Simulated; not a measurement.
AlAs: an alloy series on one sublattice

AlAs, F-43m, a = 5.728 Å. The program: PBE, PAW, 420 eV, Γ-centred 6×6×6 mesh on 8 atoms, Gaussian smearing 0.01 eV; no spin polarisation. Ga replaces Al on a share x of its sites in ordered cells of 8 atoms, relaxed within their symmetry; both ends keep this structure. The mixing energy is per mixed site over the two ends.

```
    x mixing energy (meV/site) V (Å³/atom)
0.000                       0.0       23.491
0.250                         ?            ?
0.500                       7.4       23.607
0.750                       5.8       23.654
1.000                       0.0       23.686
```

Task: Fit the regular-solution form ΔH = Ω x(1 − x), and V = the straight line between the end volumes + b x(1 − x), to the other rows and predict the missing row.

Result: With w = x(1 − x): x = 0.500, w = 0.2500, ΔH/w = 30, excess volume 0.018; x = 0.750, w = 0.1875, ΔH/w = 31, excess volume 0.017. Least squares through zero (Σ w·y / Σ w²) gives Ω = 30.08 meV and b = 0.07952 Å³. At face value a random solution would unmix below Ω/2k_B = 170 K. At x = 0.250, w = 0.1875: ΔH = 5.6 meV/site and V = 23.555 Å³/atom (computed 23.552). The run gave 5.4 meV/site, so the fit is 0.2 meV/site too high, within twice the rms miss on the fitted rows (0.1 meV/site).

Cost: 5 runs of about 6 core-minutes in all, on Intel Xeon Platinum 8259CL (Skylake/Cascade Lake) (shared hosts).